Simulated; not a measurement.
Method: DFT PBEsol, scalar-relativistic, plane waves, PAW. All cells share a 420 eV cutoff and Γ-centred k meshes spaced at most 0.3 Å⁻¹ (0.19 for metals, 2π included).

Temperature and zero-point effects are left out. Only the structures computed here compete, so a lower one can exist. For metals, differences of a few meV/atom aren't resolved. No run is spin-polarised.

15 distinct structures were compared, and only named types are asked about.

(1) Which is lower for Cs, the simple hexagonal or the omega structure, and by how much?

(2) Which is lower for Cs, the fcc or the simple hexagonal structure, and by how much?

(3) Which is lower for Cs, the dhcp or the simple hexagonal structure, and by how much?

Answers

(1) The omega structure, by 45 meV/atom. It takes 109.6 Å³/atom against 114.1.

(2) The fcc structure, by 55 meV/atom. It takes 109.6 Å³/atom against 114.1.

(3) The dhcp structure, by 55 meV/atom. It takes 109.4 Å³/atom against 114.1.

Timing: 27 of the runs behind this (PBEsol cell relaxation) needed 1.1 s to 17 min of wall time each (median 33 s), on 1 to 4 threads of various AMD EPYC, Arm Neoverse and Intel Xeon processors (where recorded). Some hosts were shared, and the program was a development build.
